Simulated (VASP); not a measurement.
# HgSe (F-43m) in VASP: settings compared

The runs below take HgSe through relaxation of cell and atoms, with PBE+D3, PBE+D3(BJ), PBE+D4, PBE+rVV10, PBE+TS.

All numbers are computed with VASP 6.6.1; they aren't measurements. Logs are shortened: lines on timing, memory, paths and dates and some standing lists are left out, and cuts for length are marked.

## 1. Starting point

It takes space group F-43m (No. 216, cubic). The conventional cell has a = 6.078 Å, b = 6.078 Å, c = 6.078 Å, α = 90.00°, β = 90.00°, γ = 90.00°. Hg (site symmetry -43m) has 4 Se at 2.63 Å as nearest neighbours. Around Se (site symmetry -43m) lie 4 Hg at 2.63 Å.

## 2. Relaxation of cell and atoms, PBE+D3

Input file INCAR:

```
SYSTEM = HgSe
PREC     = Accurate       ! precision mode
ENCUT    = 600            ! plane-wave cutoff, eV
EDIFF    = 1E-6           ! SCF threshold, eV
ISMEAR   = -1             ! smearing method
SIGMA    = 0.05           ! smearing width, eV
LREAL    = .FALSE.        ! projectors in reciprocal space
LASPH    = .TRUE.         ! aspherical terms in the spheres
NELM     = 60             ! most SCF steps
ALGO     = Fast           ! electronic algorithm
ISIF     = 3              ! what is computed and relaxed
LWAVE    = .FALSE.        ! write WAVECAR
LCHARG   = .FALSE.        ! write CHGCAR
GGA      = PE             ! functional
IVDW     = 11             ! dispersion correction
IBRION   = 2              ! ionic algorithm
NSW      = 60             ! ionic steps
EDIFFG   = -0.01          ! ionic threshold
```

Input file KPOINTS:

```
regular mesh
0
G
  8 8 8
  0 0 0
```

Input file POSCAR:

```
HgSe
1.0
    0.0000000000      3.0390000000      3.0390000000
    3.0390000000      0.0000000000      3.0390000000
    3.0390000000      3.0390000000      0.0000000000
Hg Se
1 1
Direct
    0.0000000000      0.0000000000      0.0000000000
    0.7500000000      0.7500000000      0.7500000000
```

Potentials or basis: VASP PAW PBE potentials, release 64 (Hg, Se).

Launch:

```bash
cat potpaw_PBE.64/Hg/POTCAR potpaw_PBE.64/Se/POTCAR > POTCAR
mpirun -np 1 vasp_std > vasp.out
```

OUTCAR:

```text
SYSTEM = HgSe
   PREC = Accurate
   ENCUT = 600
   EDIFF = 1E-6
   ISMEAR = -1
   LREAL = .FALSE.
   LASPH = .TRUE.
   NELM = 60
   ISIF = 3
   GGA = PE
   IVDW = 11
   IBRION = 2
   NSW = 60
   EDIFFG = -0.01
 IVDW          = 11

 ion  position               nearest neighbor table
   1  0.000  0.000  0.000-   2 2.63   2 2.63   2 2.63   2 2.63
   2  0.750  0.750  0.750-   1 2.63   1 2.63   1 2.63   1 2.63

  LATTYP: Found a face centered cubic cell.
 ALAT       =     6.0780000000

  Lattice vectors:

 A1 = (   0.0000000000,   3.0390000000,   3.0390000000)
 A2 = (   3.0390000000,   0.0000000000,   3.0390000000)
 A3 = (   3.0390000000,   3.0390000000,   0.0000000000)

Analysis of symmetry for initial positions (statically):
=====================================================================
 Subroutine PRICEL returns:
 Original cell was already a primitive cell.

 Routine SETGRP: Setting up the symmetry group for a
 face centered cubic supercell.

 Subroutine GETGRP returns: Found 24 space group operations
 (whereof 24 operations were pure point group operations)
 out of a pool of 48 trial point group operations.

The static configuration has the point symmetry T_d .

Analysis of symmetry for dynamics (positions and initial velocities):
=====================================================================
 Subroutine PRICEL returns:
 Original cell was already a primitive cell.

 Routine SETGRP: Setting up the symmetry group for a
 face centered cubic supercell.

 Subroutine GETGRP returns: Found 24 space group operations
 (whereof 24 operations were pure point group operations)
 out of a pool of 48 trial point group operations.

The dynamic configuration has the point symmetry T_d .

 Subroutine INISYM returns: Found 24 space group operations
 (whereof 24 operations are pure point group operations),
 and found     1 'primitive' translations

----------------------------------------------------------------------------------------

                                     Primitive cell

  volume of cell :      56.1335

  direct lattice vectors                    reciprocal lattice vectors
     0.000000000  3.039000000  3.039000000    -0.164527805  0.164527805  0.164527805
     3.039000000  0.000000000  3.039000000     0.164527805 -0.164527805  0.164527805
     3.039000000  3.039000000  0.000000000     0.164527805  0.164527805 -0.164527805

  length of vectors
     4.297795016  4.297795016  4.297795016     0.284970518  0.284970518  0.284970518

  position of ions in fractional coordinates (direct lattice)
     0.000000000  0.000000000  0.000000000
     0.750000000  0.750000000  0.750000000

  ion indices of the primitive-cell ions
   primitive index   ion index
                 1           1
                 2           2

----------------------------------------------------------------------------------------

 KPOINTS: regular mesh

Automatic generation of k-mesh.
 Grid dimensions read from file:
 generate k-points for:    8    8    8

 Generating k-lattice:

  Cartesian coordinates                     Fractional coordinates (reciprocal lattice)
    -0.020565976  0.020565976  0.020565976     0.125000000  0.000000000  0.000000000
     0.020565976 -0.020565976  0.020565976     0.000000000  0.125000000  0.000000000
     0.020565976  0.020565976 -0.020565976     0.000000000  0.000000000  0.125000000

  Length of vectors
     0.035621315  0.035621315  0.035621315

  Shift w.r.t. Gamma in fractional coordinates (k-lattice)
     0.000000000  0.000000000  0.000000000

 Subroutine IBZKPT returns following result:
 ===========================================

 Found     29 irreducible k-points:

 Following reciprocal coordinates:
            Coordinates               Weight
  0.000000  0.000000  0.000000      1.000000
  0.125000  0.000000  0.000000      8.000000
  0.250000  0.000000  0.000000      8.000000
  0.375000  0.000000  0.000000      8.000000
  0.500000  0.000000  0.000000      4.000000
  0.125000  0.125000  0.000000      6.000000
[... 16 lines left out ...]
  0.500000  0.250000  0.125000     48.000000
 -0.375000  0.250000  0.125000     24.000000
 [... further k-points ...]
   k-points           NKPTS =     29   k-points in BZ     NKDIM =     29   number of bands    NBANDS=     13
   number of dos      NEDOS =    301   number of ions     NIONS =      2
   total plane-waves  NPLWV =  46656
   dimension x,y,z NGX =    36 NGY =   36 NGZ =   36
   dimension x,y,z NGXF=    72 NGYF=   72 NGZF=   72
   ions per type =               1   1
   NGX,Y,Z   is equivalent  to a cutoff of  13.93, 13.93, 13.93 a.u.
   NGXF,Y,Z  is equivalent  to a cutoff of  27.85, 27.85, 27.85 a.u.
 SYSTEM =  HgSe
   PREC   = accura    normal or accurate (medium, high low for compatibility)
   ISTART =      0    job   : 0-new  1-cont  2-samecut
   ICHARG =      2    charge: 1-file 2-atom 10-const
   ISPIN  =      1    spin polarized calculation?
   LNONCOLLINEAR =      F non collinear calculations
   LSORBIT =      F    spin-orbit coupling
   LASPH  =      T    aspherical Exc in radial PAW
   ENCUT  =  600.0 eV  44.10 Ry    6.64 a.u.   8.58  8.58  8.58*2*pi/ulx,y,z
   NELM   =     60;   NELMIN=  2; NELMDL= -5     # of ELM steps
   EDIFF  = 0.1E-05   stopping-criterion for ELM
   LREAL  =      F    real-space projection
   EDIFFG = -.1E-01   stopping-criterion for IOM
   NSW    =     60    number of steps for IOM
   IBRION =      2    ionic relax: 0-MD 1-quasi-New 2-CG
   NFREE  =      1    steps in history (QN), initial steepest desc. (CG)
   ISIF   =      3    stress and relaxation
   ISYM   =      2    0-nonsym 1-usesym 2-fastsym
   POTIM  = 0.5000    time-step for ionic-motion
   TEBEG  =    0.0;   TEEND  =   0.0 temperature during run
   PSTRESS=    0.0 pullay stress
   NELECT =      18.0000    total number of electrons
   NUPDOWN=      -1.0000    fix difference up-down
   EMIN   =  10.00;   EMAX   =-10.00  energy-range for DOS
   EFERMI =   0.00;   METHOD = LEGACY
   ISMEAR =    -1;   SIGMA  =   0.05  broadening in eV -4-tet -1-fermi 0-gaus
   EFERMI_NEDOS =   21; number of points for ismear=-14 and -15
   IALGO  =     68    algorithm
   IMIX   =      4    mixing-type and parameters
     AMIX     =   0.40;   BMIX     =  1.00
     AMIX_MAG =   1.60;   BMIX_MAG =  1.00
  volume/ion in A,a.u.               =      28.07       189.40
  Fermi-wavevector in a.u.,A,eV,Ry     =   1.120534  2.117502 17.083421  1.255596
  Thomas-Fermi vector in A             =   2.257181
   LORBIT       =      0    0 simple, 1 ext, 2 COOP (PROOUT), +10 PAW based schemes
   GGA     = PE    functional components
   LHFCALC =     F    Hartree Fock is set to
   AEXX    =    0.0000 exact exchange contribution
   IVDW    =    11    specifies the selected vdW correction
   LEPSILON=     F    determine dielectric tensor
   LRPA    =     F    only Hartree local field effects (RPA)
 conjugate gradient relaxation of ions
 non-spin polarized calculation
 RMM-DIIS sequential band-by-band and
  energy-cutoff  :      600.00
  volume of cell :       56.13
 maximum number of plane-waves:      1895
 NGX is ok and might be reduce to    36
   NGX = 17   NGY = 17   NGZ = 17

--------------------------------------- Ionic step        1  -------------------------------------------

 number of electron      17.9999998 magnetization

 Free energy of the ion-electron system (eV)
  ---------------------------------------------------
  ext. energy  EPLUGINS =         0.00000000
  ---------------------------------------------------
  free energy    TOTEN  =        -4.00904235 eV

  energy without entropy =       -4.00844256  energy(sigma->0) =       -4.00874245

------------------------ aborting loop because EDIFF is reached ----------------------------------------

 Edisp (eV)   -0.62125

 E8    (eV) :    -0.3657

  FORCE on cell =-STRESS in cart. coord.  units (eV):
  Direction    XX          YY          ZZ          XY          YZ          ZX
  --------------------------------------------------------------------------------------
  -------------------------------------------------------------------------------------
  Total       0.86801     0.86801     0.86801     0.00000     0.00000     0.00000
  in kB      24.77511    24.77511    24.77511     0.00000     0.00000     0.00000
  external pressure =       24.78 kB  Pullay stress =        0.00 kB
[... 181 lines left out ...]
  energy  without entropy=       -4.6488645087  energy(sigma->0) =       -4.64918328

--------------------------------------- Ionic step        6  -------------------------------------------

 number of electron      18.0000000 magnetization

 Free energy of the ion-electron system (eV)
  ---------------------------------------------------
  ext. energy  EPLUGINS =         0.00000000
  ---------------------------------------------------
  free energy    TOTEN  =        -4.06811230 eV

  energy without entropy =       -4.06747340  energy(sigma->0) =       -4.06779285

 E-fermi :   1.3985     XC(G=0):  -8.8447

 val. band max:        1.3384034434   @ k =   0.0000   0.0000   0.0000
 cond. band min:       1.9260582107   @ k =   0.1250   0.0000   0.0000
 fundamental gap:      0.5876547673
 Fermi energy:         1.3984534627

 k-point     1 :       0.0000    0.0000    0.0000
  band No.  band energies     occupation
      1     -11.8259      2.00000
      2      -5.5799      2.00000
      3      -5.5799      2.00000
      4      -5.5799      2.00000
      5      -4.9085      2.00000
      6      -4.9085      2.00000
      7       0.3466      2.00000
      8       1.3384      1.53741
      9       1.3384      1.53741
     10       1.3384      1.53741
     11       6.8823      0.00000
     12       6.8823      0.00000
     13       6.8823      0.00000
[... 353 lines left out ...]
 k-point    24 :      -0.3750    0.2500    0.1250
  band No.  band energies     occupation
      1     -11.3246      2.00000
      2      -5.3739      2.00000
      3      -5.3250      2.00000
      4      -4.9508      2.00000
      5      -4.8894      2.00000
      6      -4.5476      2.00000
      7      -3.6781      2.00000
      8      -0.8565      2.00000
      9      -0.0444      2.00000
     10       3.9202      0.00000
     11       6.6917      0.00000
     12       7.6133      0.00000
     13       9.0386      0.00000

 [... further k-points ...]

------------------------ aborting loop because EDIFF is reached ----------------------------------------

 Edisp (eV)   -0.58141

 E8    (eV) :    -0.3349

  FORCE on cell =-STRESS in cart. coord.  units (eV):
  Direction    XX          YY          ZZ          XY          YZ          ZX
  --------------------------------------------------------------------------------------
  -------------------------------------------------------------------------------------
  Total      -0.00237    -0.00237    -0.00237     0.00000    -0.00000     0.00000
  in kB      -0.06462    -0.06462    -0.06462     0.00000    -0.00000     0.00000
  external pressure =       -0.06 kB  Pullay stress =        0.00 kB
[... 17 lines left out ...]
  FREE ENERGIE OF THE ION-ELECTRON SYSTEM (eV)
  ---------------------------------------------------
  free  energy   TOTEN  =        -4.6495218940 eV

  energy  without entropy=       -4.6488829878  energy(sigma->0) =       -4.64920244

 reached required accuracy - stopping structural energy minimisation
```

It took 45 s on 1 thread of Intel Xeon 6975P-C (Granite Rapids), shared host; peak memory 0.23 GiB.

What came out:

| Property | Result |
| --- | --- |
| Free energy | -4.6495 eV |
| Relaxed volume | 29.37 Å³/atom |
| Relaxed cell | a = 4.363 Å, b = 4.363 Å, c = 4.363 Å, α = 60.00°, β = 60.00°, γ = 60.00° |
| Space group after relaxing (to 0.05 Å) | F-43m (No. 216) |
| Energy gained by relaxing | 9.6 meV/atom |
| Ionic steps | 6 |
| Pressure after relaxing | 0.0 GPa |
| Band gap on the k mesh | none (metal or under the smearing width) |
| Dispersion energy per atom | -0.291 eV |

The path:
| step | energy change (eV) | largest force (eV/Å) | pressure (GPa) | volume (Å³) |
| --- | --- | --- | --- | --- |
| 1 | 0.0000 | 0.0000 | 2.48 | 56.13 |
| 2 | -0.0168 | 0.0000 | -0.77 | 59.73 |
| 3 | -0.0192 | 0.0000 | 0.07 | 58.74 |
| 4 | -0.0192 | 0.0000 | -0.11 | 58.82 |
| 5 | -0.0192 | 0.0000 | 0.09 | 58.65 |
| 6 | -0.0192 | 0.0000 | -0.01 | 58.75 |

Final structure:
```
CELL_PARAMETERS angstrom
0.00000 3.08546 3.08546
3.08546 0.00000 3.08546
3.08546 3.08546 0.00000
ATOMIC_POSITIONS crystal
Hg 0.00000 0.00000 0.00000
Se 0.75000 0.75000 0.75000
```

Levels at points of the mesh, in eV from the Fermi level:
| k point | band 7 | band 8 | band 9 | band 10 | band 11 | band 12 |
| --- | --- | --- | --- | --- | --- | --- |
| (0.00, 0.00, 0.00) | -1.05 | -0.06 | -0.06 | -0.06 | 5.48 | 5.48 |
| (0.50, 0.00, 0.00) | -5.28 | -0.95 | -0.95 | 1.05 | 6.21 | 6.21 |
| (0.50, 0.50, 0.00) | -4.94 | -2.18 | -2.18 | 2.68 | 3.04 | 8.32 |

Caveat: pairwise dispersion overbinds metals, which lowers pressure and volume. The run has no spin-orbit coupling, so splittings on Hg are missing.

(Part 1 of 2 ends here.)
